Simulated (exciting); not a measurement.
Input of an exciting sodium run:

input.xml

```xml
<input>
  <title>TiRh3</title>
  <structure speciespath="./" tshift="false">
    <crystal scale="1.88972612463">
      <basevect>3.822000000000 0.000000000000 0.000000000000</basevect>
      <basevect>0.000000000000 3.822000000000 0.000000000000</basevect>
      <basevect>0.000000000000 0.000000000000 3.822000000000</basevect>
    </crystal>
    <species speciesfile="Rh.xml" rmt="2.3">
      <atom coord="0.500000000000 0.500000000000 0.000000000000"/>
      <atom coord="0.500000000000 0.000000000000 0.500000000000"/>
      <atom coord="0.000000000000 0.500000000000 0.500000000000"/>
    </species>
    <species speciesfile="Ti.xml" rmt="2">
      <atom coord="0.000000000000 0.000000000000 0.000000000000"/>
    </species>
  </structure>
  <groundstate do="fromscratch" ngridk="7 7 7" rgkmax="8" gmaxvr="14" lmaxapw="10" lmaxmat="10" lmaxvr="8" xctype="LDA_vBH" stype="Gaussian" swidth="0.00499791" nempty="30" ValenceRelativity="iora*" epsengy="1e-05" epspot="1e-05" maxscl="60" outputlevel="normal"/>
  <properties>
    <dos nwdos="300" winddos="-0.6 0.5" inttype="tetra" ngrdos="100" nsmdos="2" lmirep="true"/>
  </properties>
</input>
```

Potentials or basis: all-electron LAPW+lo, shipped species files, valence relativity iora*.

Command:

```console
$ OMP_NUM_THREADS=1 exciting_smp
```

Question: Estimate the band gap on the k mesh.

Answer: None (metal or under the smearing width).

Question: What does it give for the density of states at the Fermi level?

Answer: 4.15 states/eV per cell.

States per cell in windows of 1 eV (zero at the Fermi level; states under -8 eV left out):
| from (eV) | total | Rh1 d | Rh3 d | Rh2 d | Ti4 d | Rh2 p | Rh1 p |
| --- | --- | --- | --- | --- | --- | --- | --- |
| -8.0 | 0.04 | 0.00 | 0.00 | 0.00 | 0.00 | 0.00 | 0.00 |
| -7.0 | 0.30 | 0.00 | 0.00 | 0.00 | 0.00 | 0.00 | 0.00 |
| -6.0 | 1.92 | 0.26 | 0.23 | 0.27 | 0.04 | 0.01 | 0.01 |
| -5.0 | 6.90 | 1.37 | 1.24 | 1.46 | 0.24 | 0.04 | 0.05 |
| -4.0 | 4.88 | 0.93 | 1.31 | 1.04 | 0.16 | 0.05 | 0.05 |
| -3.0 | 5.36 | 1.32 | 1.48 | 0.91 | 0.21 | 0.06 | 0.05 |
| -2.0 | 6.68 | 1.72 | 1.39 | 1.71 | 0.45 | 0.05 | 0.05 |
| -1.0 | 4.64 | 1.11 | 0.90 | 1.22 | 0.37 | 0.07 | 0.05 |
| 0.0 | 2.56 | 0.67 | 0.52 | 0.67 | 0.22 | 0.04 | 0.03 |
| 1.0 | 4.53 | 0.47 | 0.45 | 0.43 | 2.31 | 0.04 | 0.03 |
| 2.0 | 4.27 | 0.32 | 0.63 | 0.45 | 2.08 | 0.02 | 0.04 |
| 3.0 | 1.36 | 0.06 | 0.22 | 0.16 | 0.44 | 0.02 | 0.05 |
| 4.0 | 0.91 | 0.12 | 0.04 | 0.04 | 0.30 | 0.04 | 0.03 |
| 5.0 | 1.16 | 0.13 | 0.07 | 0.07 | 0.31 | 0.06 | 0.04 |
| 6.0 | 0.92 | 0.07 | 0.06 | 0.06 | 0.17 | 0.05 | 0.05 |
| 7.0 | 0.67 | 0.04 | 0.04 | 0.04 | 0.10 | 0.04 | 0.04 |

Timing: the exciting run behind this (4 atoms in its input) took 2.7 min (wall time) on one thread of Arm Neoverse V2. The host was shared, so the time is rough.
